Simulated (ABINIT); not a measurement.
Runs of ABINIT 10.8.3 (patched build) on NbRu. The structure is tetragonal, space group P4/mmm (No. 123). The conventional cell has a = 3.000 Å, b = 3.000 Å, c = 3.380 Å, α = 90.00°, β = 90.00°, γ = 90.00°. Ru (site symmetry 4/mmm) is surrounded by 8 Nb at 2.71 Å and 4 Ru at 3.00 Å. Nb (site symmetry 4/mmm) has 8 Ru at 2.71 Å and 4 Nb at 3.00 Å as nearest neighbours. 

```tsv
level	gap on the mesh (eV)	pressure (GPa)
WC	none	6.2
r2SCAN	none	9.9
SCAN	none	7.2
RPBE	none	(b)
revPBE	none	15.2
LDA	none	-0.2
PBEsol	none	(c)
AM05	none	(a)
PW91	none	12.9
BLYP	none	23.0
```

Alike in all rows: task single point; potentials or basis JTH PAW PBE v2.0; no spin polarisation; cell as given; k mesh 9 × 9 × 8; cutoff (eV) 517; smearing fermi-dirac 0.05 eV.

Fill in the values left out.

(a) 3.2; (b) 16.2; (c) 4.6.

Caveats: the PAW data sets were made with another functional, which shifts forces and pressure a little.

A k mesh can miss the band edges, and the runs leave out spin-orbit coupling on Nb, Ru.

A gap of «none» marks a metal or a gap under the smearing width.

Runs at the PBE level aren't shown here.

Timing: 10 timed runs behind this (inputs of 2 atoms) took 36 s to 2.3 min of wall time each (median 43 s), on one thread of Arm Neoverse V1. Of these: LDA single point, 36 s; revPBE single point, 41 s; BLYP single point, 43 s; SCAN single point, 2.3 min. This isn't a like-for-like benchmark. The hosts were shared, so the times are rough.
